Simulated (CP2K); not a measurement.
# ZrSnTe (P4/nmm) in CP2K: further runs

The runs below take ZrSnTe through band structure, with PBEsol, LDA.

Everything below comes from runs of CP2K 2026.2. Logs are shortened: lines on timing, memory, paths and dates and some standing lists are left out, and cuts for length are marked.

### Step 1. Starting point

Symmetry: P4/nmm, No. 129, tetragonal system. The conventional cell has a = 4.097 Å, b = 4.097 Å, c = 8.786 Å, α = 90.00°, β = 90.00°, γ = 90.00°. Te (site symmetry 4mm) has 5 Zr at 3.07 to 3.13 Å as nearest neighbours. Around Sn (site symmetry -4m2) lie 4 Sn at 2.90 Å and 4 Zr at 3.09 Å. Zr (site symmetry 4mm) has 5 Te at 3.07 to 3.13 Å and 4 Sn at 3.09 Å as nearest neighbours.

The cell comes from a database or a generator and needn't be the stable form of this composition.

### Step 2. Band structure, PBEsol

zrsnte_bands.inp reads:

```
&GLOBAL
  PROJECT zrsnte_bands
  RUN_TYPE ENERGY_FORCE
  PRINT_LEVEL LOW
&END GLOBAL
&FORCE_EVAL
  METHOD QS
  STRESS_TENSOR ANALYTICAL
  &DFT
    BASIS_SET_FILE_NAME BASIS_MOLOPT_UZH
    POTENTIAL_FILE_NAME POTENTIAL_UZH
    &MGRID
      CUTOFF 450
      REL_CUTOFF 60
      NGRIDS 5
    &END MGRID
    &QS
      METHOD GPW
      EPS_DEFAULT 1.0E-9
    &END QS
    &KPOINTS
      SCHEME MONKHORST-PACK 7 7 3
      GAMMA_CENTERED T
      SYMMETRY T
      SYMMETRY_BACKEND SPGLIB
    &END KPOINTS
    &SCF
      SCF_GUESS ATOMIC
      EPS_SCF 1.0E-6
      MAX_SCF 100
      ADDED_MOS 24
      CHOLESKY OFF
      EPS_EIGVAL 1.0E-7
      &DIAGONALIZATION ON
        ALGORITHM STANDARD
      &END DIAGONALIZATION
      &MIXING ON
        METHOD BROYDEN_MIXING
        ALPHA 0.4
        BETA 1.5
        NBUFFER 8
      &END MIXING
      &SMEAR ON
        METHOD FERMI_DIRAC
        ELECTRONIC_TEMPERATURE 1160.45
      &END SMEAR
    &END SCF
    &XC
      &XC_FUNCTIONAL
        &GGA_X_PBE_SOL
        &END GGA_X_PBE_SOL
        &GGA_C_PBE_SOL
        &END GGA_C_PBE_SOL
      &END XC_FUNCTIONAL
    &END XC
    &PRINT
      &KPOINTS ON
      &END KPOINTS
      &MULLIKEN ON
      &END MULLIKEN
      &MO ON
        ENERGIES T
        OCCUPATION_NUMBERS T
        &EACH
          QS_SCF 0
        &END EACH
        ADD_LAST NUMERIC
      &END MO
      &BAND_STRUCTURE
        FILE_NAME bands.bs
        ADDED_MOS 4
        &KPOINT_SET
          UNITS B_VECTOR
          NPOINTS 6
          SPECIAL_POINT GAMMA 0.00000000 0.00000000 0.00000000
          SPECIAL_POINT X 0.00000000 0.50000000 0.00000000
          SPECIAL_POINT M 0.50000000 0.50000000 0.00000000
          SPECIAL_POINT GAMMA 0.00000000 0.00000000 0.00000000
          SPECIAL_POINT Z 0.00000000 0.00000000 0.50000000
          SPECIAL_POINT R 0.00000000 0.50000000 0.50000000
          SPECIAL_POINT A 0.50000000 0.50000000 0.50000000
          SPECIAL_POINT Z 0.00000000 0.00000000 0.50000000
        &END KPOINT_SET
        &KPOINT_SET
          UNITS B_VECTOR
          NPOINTS 6
          SPECIAL_POINT X 0.00000000 0.50000000 0.00000000
          SPECIAL_POINT R 0.00000000 0.50000000 0.50000000
        &END KPOINT_SET
        &KPOINT_SET
          UNITS B_VECTOR
          NPOINTS 6
          SPECIAL_POINT M 0.50000000 0.50000000 0.00000000
          SPECIAL_POINT A 0.50000000 0.50000000 0.50000000
        &END KPOINT_SET
      &END BAND_STRUCTURE
    &END PRINT
  &END DFT
  &SUBSYS
    &CELL
      A 4.0970792600 0.0000000000 0.0000000000
      B 0.0000000000 4.0970792600 0.0000000000
      C 0.0000000000 0.0000000000 8.7858365800
      PERIODIC XYZ
    &END CELL
    &COORD
      SCALED
      Te  0.0000000000 0.5000000000 0.3805865400
      Te  0.5000000000 0.0000000000 0.6194134600
      Sn  0.5000000000 0.5000000000 0.0000000000
      Sn  0.0000000000 0.0000000000 0.0000000000
      Zr  0.0000000000 0.5000000000 0.7364346300
      Zr  0.5000000000 0.0000000000 0.2635653700
    &END COORD
    &KIND Te
      BASIS_SET TZVP-MOLOPT-PBE-GTH-q6
      POTENTIAL GTH-PBE-q6
    &END KIND
    &KIND Sn
      BASIS_SET TZVP-MOLOPT-PBE-GTH-q4
      POTENTIAL GTH-PBE-q4
    &END KIND
    &KIND Zr
      BASIS_SET TZVP-MOLOPT-PBE-GTH-q12
      POTENTIAL GTH-PBE-q12
    &END KIND
    &PRINT
      &ATOMIC_COORDINATES ON
      &END ATOMIC_COORDINATES
      &CELL ON
      &END CELL
      &SYMMETRY ON
      &END SYMMETRY
    &END PRINT
  &END SUBSYS
  &PRINT
    &FORCES ON
    &END FORCES
    &STRESS_TENSOR ON
    &END STRESS_TENSOR
  &END PRINT
&END FORCE_EVAL
```

Potentials or basis: POTENTIAL_UZH Te GTH-PBE-q6, Sn GTH-PBE-q4, Zr GTH-PBE-q12; TZVP-MOLOPT-PBE-GTH basis.

Started as:

```bash
OMP_NUM_THREADS=1 mpirun -n 3 cp2k.psmp -i zrsnte_bands.inp -o zrsnte_bands.out
```

zrsnte_bands.out:

```text

 CP2K| version string:                                       CP2K version 2026.2
 CP2K| Input file name                                          zrsnte_bands.inp

 GLOBAL| Force Environment number                                              1
 GLOBAL| Basis set file name                                    BASIS_MOLOPT_UZH
 GLOBAL| Potential file name                                       POTENTIAL_UZH
 GLOBAL| MM Potential file name                                     MM_POTENTIAL
 GLOBAL| Coordinate file name                                      __STD_INPUT__
 GLOBAL| Method name                                                        CP2K
 GLOBAL| Project name                                               zrsnte_bands
 GLOBAL| Run type                                                   ENERGY_FORCE
 GLOBAL| FFT library                                                       FFTW3
 GLOBAL| Diagonalization library                                       ScaLAPACK
 GLOBAL| Cholesky decomposition library                                ScaLAPACK
 GLOBAL| DGEMM library                                                      BLAS
 GLOBAL| Direct generalized diagonalization requested                          F
 GLOBAL| Matrix multiplication library                                 ScaLAPACK
 GLOBAL| Global print level                                                  LOW
 GLOBAL| Total number of message passing processes                             3
 GLOBAL| Number of threads for this process                                    1
 GLOBAL| CPU model name                                                  UNKNOWN

 CELL| Volume [angstrom^3]:                                           147.479566
 CELL| Vector a [angstrom]:       4.097     0.000     0.000   |a| =     4.097079
 CELL| Vector b [angstrom]:       0.000     4.097     0.000   |b| =     4.097079
 CELL| Vector c [angstrom]:       0.000     0.000     8.786   |c| =     8.785837
 CELL| Angle (b,c), alpha [degree]:                                    90.000000
 CELL| Angle (a,c), beta  [degree]:                                    90.000000
 CELL| Angle (a,b), gamma [degree]:                                    90.000000
 CELL| Numerically orthorhombic:                                             YES
 CELL| Periodicity                                                           XYZ

 CELL_REF| Volume [angstrom^3]:                                       147.479566
 CELL_REF| Vector a [angstrom     4.097     0.000     0.000   |a| =     4.097079
 CELL_REF| Vector b [angstrom     0.000     4.097     0.000   |b| =     4.097079
 CELL_REF| Vector c [angstrom     0.000     0.000     8.786   |c| =     8.785837
 CELL_REF| Angle (b,c), alpha [degree]:                                90.000000
 CELL_REF| Angle (a,c), beta  [degree]:                                90.000000
 CELL_REF| Angle (a,b), gamma [degree]:                                90.000000
 CELL_REF| Numerically orthorhombic:                                         YES
 CELL_REF| Periodicity                                                       XYZ

[... 8 lines left out ...]
 TOTAL NUMBERS AND MAXIMUM NUMBERS

  Total number of            - Atomic kinds:                                   3
                             - Atoms:                                          6
                             - Shell sets:                                     6
                             - Shells:                                        50
                             - Primitive Cartesian functions:                 30
                             - Cartesian basis functions:                    154
                             - Spherical basis functions:                    138

  Maximum angular momentum of- Orbital basis functions:                        3
                             - Local part of the GTH pseudopotential:          2
                             - Non-local part of the GTH pseudopotential:      4

 MODULE QUICKSTEP: ATOMIC COORDINATES IN ANGSTROM

   Atom Kind Element         X             Y             Z       Z(eff)     Mass
      1    1 Te   52      0.000000      2.048540      3.343771   6.0000 127.6000
      2    1 Te   52      2.048540      0.000000      5.442065   6.0000 127.6000
      3    2 Sn   50      2.048540      2.048540      0.000000   4.0000 118.7100
      4    2 Sn   50      0.000000      0.000000      0.000000   4.0000 118.7100
      5    3 Zr   40      0.000000      2.048540      6.470194  12.0000  91.2240
      6    3 Zr   40      2.048540      0.000000      2.315642  12.0000  91.2240

 Crystal Symmetry Information
[... 65 lines left out ...]

 Number of electrons:                                                         44
 Number of occupied orbitals:                                                 22
 Number of molecular orbitals:                                                46

[... 26 lines left out ...]
  Total charge density g-space grids:          -0.0000000832

  Overlap energy of the core charge distribution:               0.00000000183562
  Self energy of the core charge distribution:               -220.58443268128678
  Core Hamiltonian energy:                                     48.13509032618182
  Hartree energy:                                              73.31715263506914
  Exchange-correlation energy:                                -17.44153007456551
  Electronic entropic energy:                                  -0.00176847858979
  Fermi energy:                                                 0.31318285250066

  Total energy:                                              -116.57548827617801
  Total energy (extrapolated to T->0):                       -116.57460403688312

 MO| EIGENVALUES AND OCCUPATION NUMBERS FOR K POINT 1
 MO|
 MO|  Index      Eigenvalue [a.u.]        Eigenvalue [eV]             Occupation
 MO|      1              -1.505970             -40.979520               2.000000
 MO|      2              -1.505969             -40.979513               2.000000
 MO|      3              -0.703300             -19.137759               2.000000
 MO|      4              -0.703284             -19.137340               2.000000
 MO|      5              -0.703224             -19.135697               2.000000
 MO|      6              -0.703207             -19.135231               2.000000
[... 714 lines left out ...]
 MO|     45               0.719633              19.582213               0.000000
 MO|     46               0.764489              20.802804               0.000000
 MO| Sum:                                                              44.074565
 MO| E(Fermi):            0.313183 a.u.          8.522139 eV

 [... the levels of further k-points ...]

 !-----------------------------------------------------------------------------!
                     Mulliken Population Analysis

 #  Atom  Element  Kind  Atomic population                           Net charge
       1     Te       1          5.948268                              0.051732
       2     Te       1          5.948267                              0.051733
       3     Sn       2          3.843105                              0.156895
       4     Sn       2          3.843105                              0.156895
       5     Zr       3         12.208627                             -0.208627
       6     Zr       3         12.208628                             -0.208628
 # Total charge                             44.000000                 -0.000000

 !-----------------------------------------------------------------------------!

 KPOINTS| Band Structure Calculation
 KPOINTS| Number of k-point sets                                               3
 KPOINTS| Number of added MOs/bands                                            4
 KPOINTS| Number of k-points in set    1                                      43
 KPOINTS| In units of b-vector [2pi/Bohr]
 KPOINTS| Special point     1       GAMMA     0.000000     0.000000     0.000000
 KPOINTS| Special point     2           X     0.000000     0.500000     0.000000
 KPOINTS| Special point     3           M     0.500000     0.500000     0.000000
 KPOINTS| Special point     4       GAMMA     0.000000     0.000000     0.000000
 KPOINTS| Special point     5           Z     0.000000     0.000000     0.500000
 KPOINTS| Special point     6           R     0.000000     0.500000     0.500000
 KPOINTS| Special point     7           A     0.500000     0.500000     0.500000
 KPOINTS| Special point     8           Z     0.000000     0.000000     0.500000
 KPOINTS| Number of k-points in set    2                                       7
 KPOINTS| In units of b-vector [2pi/Bohr]
 KPOINTS| Special point     1           X     0.000000     0.500000     0.000000
 KPOINTS| Special point     2           R     0.000000     0.500000     0.500000
 KPOINTS| Number of k-points in set    3                                       7
 KPOINTS| In units of b-vector [2pi/Bohr]
 KPOINTS| Special point     1           M     0.500000     0.500000     0.000000
 KPOINTS| Special point     2           A     0.500000     0.500000     0.500000

 ENERGY| Total FORCE_EVAL ( QS ) energy [hartree]           -116.575472838814619

 FORCES| Atomic forces [hartree/bohr]
 FORCES|   Atom     x               y               z               |f|
 FORCES|      1  1.63598021E-11  1.62178367E-11  1.37681187E-03   1.37681187E-03
 FORCES|      2  1.58690153E-11  1.56641611E-11 -1.37679241E-03   1.37679241E-03
 FORCES|      3  1.73282016E-10  5.73408078E-11  3.49713585E-08   3.49718349E-08
 FORCES|      4  6.05059901E-11  1.77439632E-10 -2.37684674E-08   2.37692067E-08
 FORCES|      5  9.36592884E-11  9.36290875E-11 -2.53336072E-03   2.53336072E-03
 FORCES|      6  1.04484032E-10  1.03868370E-10  2.53333015E-03   2.53333015E-03
 FORCES| Sum     4.64160143E-10  4.64159894E-10  9.22416514E-11
 FORCES| Total atomic force                                       6.62870703E-10

 STRESS| Analytical stress tensor [bar]
 STRESS|                        x                   y                   z
 STRESS|      x       -3.09142338842E+03   6.66801327896E-05   8.97181874754E-05
 STRESS|      y        6.66801327896E-05  -3.09118754410E+03   8.98738837943E-05
 STRESS|      z        8.97181874754E-05   8.98738837943E-05  -4.60450984548E+03
 STRESS| 1/3 Trace                                            -3.59570692600E+03
 STRESS| Determinant                                          -4.40014764181E+10

 STRESS| Eigenvectors and eigenvalues of the analytical stress tensor [bar]
 STRESS|                        1                   2                   3
 STRESS| Eigenvalues  -4.60450984548E+03  -3.09142338844E+03  -3.09118754408E+03
 STRESS|      x          -0.000000059295      0.999999960032      0.000282729408
 STRESS|      y          -0.000000059388     -0.000282729408      0.999999960032
 STRESS|      z           1.000000000000      0.000000059278      0.000000059405
```

Wall time 20 s (3 MPI ranks of Arm Neoverse V2, shared host).

What came out:

- Free energy: -3172.1799 eV
- Pressure: -0.4 GPa
- Largest force: 0.130 eV/Å
- Band gap on the k mesh: 0.11 eV, indirect (least direct gap 0.38 eV)
- Band gap along the path: 0.02 eV, indirect (least direct gap 0.17 eV)
- Mulliken charges: Te +0.05; Sn +0.16; Zr -0.21 e

Forces in eV/Å, atoms in the order of the input:
```
Te   0.000  0.000  0.071
Te   0.000  0.000 -0.071
Sn   0.000  0.000  0.000
Sn   0.000  0.000  0.000
Zr   0.000  0.000 -0.130
Zr   0.000  0.000  0.130
```

Levels at the corners of the path, in eV from the valence-band top:
| point | band 20 | band 21 | band 22 | band 23 | band 24 | band 25 |
| --- | --- | --- | --- | --- | --- | --- |
| Γ | -1.15 | -1.15 | -0.40 | 0.06 | 0.10 | 0.58 |
| X | -1.48 | -0.67 | -0.67 | 0.61 | 0.61 | 1.48 |
| M | -3.12 | -1.93 | -1.93 | 1.80 | 1.80 | 1.80 |
| Γ | -1.15 | -1.15 | -0.40 | 0.06 | 0.10 | 0.58 |
| Z | -2.10 | -1.11 | -1.11 | 0.47 | 0.53 | 0.61 |
| R | -1.41 | -0.37 | -0.37 | 0.86 | 0.86 | 1.41 |
| A | -2.89 | -2.09 | -2.09 | 1.17 | 1.17 | 1.80 |
| Z | -2.10 | -1.11 | -1.11 | 0.47 | 0.53 | 0.61 |
| X | -1.48 | -0.67 | -0.67 | 0.61 | 0.61 | 1.48 |
| R | -1.41 | -0.37 | -0.37 | 0.86 | 0.86 | 1.41 |
| M | -3.12 | -1.93 | -1.93 | 1.80 | 1.80 | 1.80 |
| A | -2.89 | -2.09 | -2.09 | 1.17 | 1.17 | 1.80 |

Caveat: Mulliken charges move with the basis; the potentials were made for another functional, which shifts forces and pressure; spin-orbit coupling is left out, which moves the levels of the heavy elements; the mesh misses the band edges, which the band path finds closer together; the basis of atomic orbitals isn't converged, which shifts pressures, moduli and gaps.

### Step 3. Band structure, LDA

zrsnte_bands.inp: that of step 2 with these lines changed.

```diff
@@ -10,3 +10,3 @@
     BASIS_SET_FILE_NAME BASIS_MOLOPT_UZH
-    POTENTIAL_FILE_NAME POTENTIAL_UZH
+    POTENTIAL_FILE_NAME GTH_POTENTIALS
     &MGRID
@@ -44,3 +44,3 @@
         METHOD FERMI_DIRAC
-        ELECTRONIC_TEMPERATURE 1160.45
+        ELECTRONIC_TEMPERATURE 580.23
       &END SMEAR
@@ -49,6 +49,6 @@
       &XC_FUNCTIONAL
-        &GGA_X_PBE_SOL
-        &END GGA_X_PBE_SOL
-        &GGA_C_PBE_SOL
-        &END GGA_C_PBE_SOL
+        &LDA_X
+        &END LDA_X
+        &LDA_C_PW
+        &END LDA_C_PW
       &END XC_FUNCTIONAL
@@ -68,8 +68,13 @@
       &END MO
+      &LOWDIN ON
+      &END LOWDIN
+      &HIRSHFELD ON
+        SHAPE_FUNCTION DENSITY
+      &END HIRSHFELD
       &BAND_STRUCTURE
         FILE_NAME bands.bs
-        ADDED_MOS 4
+        ADDED_MOS 2
         &KPOINT_SET
           UNITS B_VECTOR
-          NPOINTS 6
+          NPOINTS 8
           SPECIAL_POINT GAMMA 0.00000000 0.00000000 0.00000000
@@ -85,3 +90,3 @@
           UNITS B_VECTOR
-          NPOINTS 6
+          NPOINTS 8
           SPECIAL_POINT X 0.00000000 0.50000000 0.00000000
@@ -91,3 +96,3 @@
           UNITS B_VECTOR
-          NPOINTS 6
+          NPOINTS 8
           SPECIAL_POINT M 0.50000000 0.50000000 0.00000000
@@ -106,9 +111,8 @@
     &COORD
-      SCALED
-      Te  0.0000000000 0.5000000000 0.3805865400
-      Te  0.5000000000 0.0000000000 0.6194134600
-      Sn  0.5000000000 0.5000000000 0.0000000000
+      Te  0.0000000000 2.0485396300 3.3437711450
+      Te  2.0485396300 0.0000000000 5.4420654350
+      Sn  2.0485396300 2.0485396300 0.0000000000
       Sn  0.0000000000 0.0000000000 0.0000000000
-      Zr  0.0000000000 0.5000000000 0.7364346300
-      Zr  0.5000000000 0.0000000000 0.2635653700
+      Zr  0.0000000000 2.0485396300 6.4701943110
+      Zr  2.0485396300 0.0000000000 2.3156422690
     &END COORD
@@ -116,3 +120,3 @@
       BASIS_SET TZVP-MOLOPT-PBE-GTH-q6
-      POTENTIAL GTH-PBE-q6
+      POTENTIAL GTH-PADE-q6
     &END KIND
@@ -120,3 +124,3 @@
       BASIS_SET TZVP-MOLOPT-PBE-GTH-q4
-      POTENTIAL GTH-PBE-q4
+      POTENTIAL GTH-PADE-q4
     &END KIND
@@ -124,3 +128,3 @@
       BASIS_SET TZVP-MOLOPT-PBE-GTH-q12
-      POTENTIAL GTH-PBE-q12
+      POTENTIAL GTH-PADE-q12
     &END KIND
@@ -131,4 +135,2 @@
       &END CELL
-      &SYMMETRY ON
-      &END SYMMETRY
     &END PRINT
```

Potentials or basis: GTH_POTENTIALS Te GTH-PADE-q6, Sn GTH-PADE-q4, Zr GTH-PADE-q12; TZVP-MOLOPT-PBE-GTH basis.

Started as:

```bash
OMP_NUM_THREADS=1 mpirun -n 3 cp2k.psmp -i zrsnte_bands.inp -o zrsnte_bands.out
```

It took 20 s on 3 MPI ranks of Arm Neoverse V2, shared host.

Results (log left out):

```yaml
Free_energy: -3215.3493 eV
Pressure: -5.4 GPa
Largest_force: 0.102 eV/Å
Band_gap_along_the_path: none (metal or under the smearing width)
Mulliken_charges: Te +0.25; Sn +0.18; Zr -0.43 e
Hirshfeld_charges: Te -0.01; Sn -0.04; Zr +0.05 e
```

Forces on the atoms (eV/Å):
```
Te   0.000  0.000  0.007
Te   0.000  0.000 -0.007
Sn   0.000  0.000  0.000
Sn   0.000  0.000  0.000
Zr   0.000  0.000  0.102
Zr   0.000  0.000 -0.102
```

Stress tensor (GPa, compression positive):
```
-5.51  0.00  0.00
 0.00 -5.51  0.00
 0.00  0.00 -5.24
```

Levels at the corners of the path, in eV from the Fermi level:
```csv
point,band 20,band 21,band 22,band 23,band 24,band 25
Γ,-1.14,-1.14,-0.42,0.07,0.15,0.59
X,-1.45,-0.64,-0.64,0.62,0.62,1.50
M,-3.08,-1.88,-1.88,1.73,1.73,1.76
Γ,-1.14,-1.14,-0.42,0.07,0.15,0.59
Z,-1.99,-1.11,-1.11,0.42,0.57,0.61
R,-1.35,-0.35,-0.35,0.85,0.85,1.42
A,-2.85,-2.03,-2.03,1.19,1.19,1.73
Z,-1.99,-1.11,-1.11,0.42,0.57,0.61
X,-1.45,-0.64,-0.64,0.62,0.62,1.50
R,-1.35,-0.35,-0.35,0.85,0.85,1.42
M,-3.08,-1.88,-1.88,1.73,1.73,1.76
A,-2.85,-2.03,-2.03,1.19,1.19,1.73
```

Caveat: Mulliken charges move with the basis; spin-orbit coupling is left out, which moves the levels of the heavy elements; the basis of atomic orbitals isn't converged, which shifts pressures, moduli and gaps.
